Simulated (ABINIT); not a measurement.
A calculation with ABINIT 10.8.3 (patched build) of CoTe (ASE script, structure typed inline):

The input run.py:

```python
import json, os
import numpy as np
from ase.units import GPa
from ase.calculators.abinit import Abinit, AbinitProfile
from ase import Atoms

atoms = Atoms(['Te', 'Te', 'Co', 'Co'],
              cell=[[3.886, 0.0, 0.0], [-1.943, 3.3653747191, 0.0], [0.0, 0.0, 5.36]],
              scaled_positions=[[0.6666666667, 0.3333333333, 0.75], [0.3333333333, 0.6666666667, 0.25], [0.0, 0.0, 0.5], [0.0, 0.0, 0.0]],
              pbc=True)
atoms.set_initial_magnetic_moments([0.0, 0.0, 2.0, 2.0])

profile = AbinitProfile(command='abinit', pp_paths=[os.path.abspath('pseudos')])
params = dict(
    pps='pawxml', xc='PBE',
    ecut=707.496,
    pawecutdg=1306.1465,
    kptopt=1,
    ngkpt=[8, 8, 5],
    nshiftk=1,
    shiftk=[0.0, 0.0, 0.0],
    ixc=11,
    nband=29,
    occopt=3,
    tsmear=0.05,
    nstep=100,
    tolvrs=1e-09,
    prtwf=0,
    prtden=0,
)

atoms.calc = Abinit(profile=profile, directory='run', **params)
energy = atoms.get_potential_energy()
forces = atoms.get_forces()
stress = atoms.get_stress()
print(f'energy {energy:.6f} eV')
print('forces (eV/A)')
print(np.round(forces, 5))
print('stress (GPa, Voigt, tension positive)', np.round(stress / GPa, 4))
json.dump(dict(energy=energy, forces=forces.tolist(), stress=stress.tolist(), cell=atoms.cell.tolist(), frac=atoms.get_scaled_positions(wrap=False).tolist()), open('results.json', 'w'))
```

Potentials or basis: JTH PAW PBE v2.0.

Launch:

```sh
$ python run.py
```

**Question.** Write the same calculation in another form: native input, structure typed inline.

**Answer.** As run:

File run.abi:

```
# Pseudopotentials
pp_dirpath "./"
pseudos "Te.GGA_PBE-JTH.xml, Co.GGA_PBE-JTH.xml"

# Structure
acell 3.886 3.886 5.36 Angstrom
rprim
     1.0000000000     0.0000000000     0.0000000000
    -0.5000000000     0.8660254038     0.0000000000
     0.0000000000     0.0000000000     1.0000000000
ntypat 2
znucl 52 27
natom 4
typat 1 1 2 2
xred
     0.6666666667     0.3333333333     0.7500000000
     0.3333333333     0.6666666667     0.2500000000
     0.0000000000     0.0000000000     0.5000000000
     0.0000000000     0.0000000000     0.0000000000

# Plane-wave basis
ecut 707.496042 eV
pawecutdg 48.0

# k points
kptopt 1
ngkpt 8 8 5
nshiftk 1
shiftk 0.0 0.0 0.0

# Exchange and correlation
ixc 11

# Bands and occupations
nband 29
occopt 3
tsmear 0.00183747

# Spin
nsppol 2
spinat
     0.0000000000     0.0000000000     0.0000000000
     0.0000000000     0.0000000000     0.0000000000
     0.0000000000     0.0000000000     2.0000000000
     0.0000000000     0.0000000000     2.0000000000

# SCF cycle
nstep 100
tolvrs 1.0e-9

# Output
iomode 3
prtwf 0
prteig 0
prtebands 0
enunit 2
prtden 1
prtvha 1
prtvclmb 1
prtpot 1
```

Potentials or basis: JTH PAW PBE v2.0.

Command:

```bash
$ abinit run.abi > log 2>&1
```

Both were run:

|  | ASE script, structure typed inline | native input, structure typed inline |
| --- | --- | --- |
| Pressure | 2.3 GPa | 2.3 GPa |
| Band gap on the k mesh | none (metal or under the smearing width) | none (metal or under the smearing width) |
| Net moment | 0.00 μB per cell | 0.00 μB per cell |
| Valence electrons inside the program's atomic spheres | Te 3.15; Co 15.60 | Te 3.15; Co 15.60 |

Keys that steer only the numerical path or the files written may differ.

Caveat: the starting moments collapsed, and a magnetic state may lie lower.

Run times: of two timed runs behind this (PBE single point; inputs of 4 atoms), the shorter needed 6.1 min of wall time and the longer 6.8 min, on one thread of Intel Xeon at 2.7 GHz. The hosts were shared with other jobs, which can slow a run.
